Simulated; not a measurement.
**CuTe under changes of volume**

One of the cells (22.451 Å³/atom); the others are scaled copies at fixed shape and fractional positions:

```xyz
4
Lattice="3.1550 0.0000 0.0000 0.0000 4.0920 0.0000 0.0000 0.0000 6.9560" Properties=species:S:1:pos:R:3 pbc="T T T"
Te    1.5775    2.0460    5.4166
Te    0.0000    0.0000    1.5394
Cu    1.5775    0.0000    3.8070
Cu    0.0000    2.0460    3.1490
```

| Item | Value |
| --- | --- |
| Program | unnamed code |
| Functional | PBEsol |
| Potentials or basis | built-in PAW |
| Cutoff | 420 eV (not typed: the program's choice for these potentials) |
| k mesh | 8 × 7 × 4 |
| Occupations | fermi-dirac, width 0.05 eV |
| Spin | no spin polarisation |

```csv
volume (Å³/atom),energy over the lowest point (meV/atom),pressure (GPa),largest force (eV/Å)
21.104,?,?,?
21.553,0.00,0.2,0.128
22.002,1.67,-1.4,0.130
22.451,7.52,-2.8,0.281
22.900,17.06,-4.0,0.445
23.349,29.87,-5.1,0.595
23.798,45.55,-6.0,0.733
```

What does the run at 21.104 Å³/atom give?

Energy over the lowest point 3.03 meV/atom; pressure 2.0 GPa; largest force 0.310 eV/Å.

Worked out: A Birch-Murnaghan fit of order 3 (a polynomial in V^(-2/3)) to the other rows has its minimum at 21.61 Å³/atom with B0 = V·E''(V) = 80 GPa and B' = 5.0 at fixed shape and positions, which overstates the stiffness. It gives 3.06 meV/atom at 21.104 Å³/atom, against the run's 3.03, and -dE/dV = 2.0 GPa, against 2.0.

Energies are extrapolated to zero smearing.

Caveats: this functional lacks dispersion, which binds the layers, so the pressure and a relaxed spacing across them are unreliable; the PAW data sets come from PBE, with cores solved anew for the run's functional, which leaves a small shift of forces and pressure.

Cost: 7 timed runs behind this (PBEsol single point; inputs of 4 atoms) took 11 to 25 s of wall time each (median 16 s), on one thread of Intel Xeon at 2.3 GHz. Launch command: `dft run input.yaml --threads 1 --pin off --max-ram 3584MiB --backend cpu --events-out ev --progress --plain --runs-dir out`. The hosts were shared, so the times are rough. The program was a development build.
